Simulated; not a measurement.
Crystal: HgSe.

```
CELL_PARAMETERS angstrom
0.00000 2.90461 2.90461
2.90461 0.00000 2.90461
2.90461 2.90461 0.00000
ATOMIC_POSITIONS crystal
Hg 0.00000 0.00000 0.00000
Se 0.50000 0.50000 0.50000
```

Measurements of this composition are mostly on another form, of space group No. 216.

Program: an electronic-structure code. Alike in all runs: task single point; potentials or basis built-in PAW; no spin polarisation; cell as given; k mesh 4 × 4 × 4; smearing fermi-dirac 0.05 eV; the mesh is coarse, so values aren't converged.

Problem. Order these runs on this cell by their pressure, lowest first.
A. level r2SCANh; cutoff (eV) 500
B. level B3LYP; cutoff (eV) 420
C. level r2SCAN50; cutoff (eV) 500

Solution. C (-4.1 GPa), A (-2.1 GPa), B (2.4 GPa).

Caveats: all runs use coarse meshes; the PAW data sets come from PBE, with cores solved anew for the run's functional, which leaves a small shift of forces and pressure; the thresholds are loose for stress.

Wall-clock times with 2 atoms in the input: B3LYP single point, 6.5 s; r2SCANh single point, 12 s; r2SCAN50 single point, 17 s. They ran on one NVIDIA H100 GPU, with 2 threads of AMD EPYC 7R13 (Zen 3). This isn't a like-for-like benchmark. The hosts were shared, and the program was a development build.
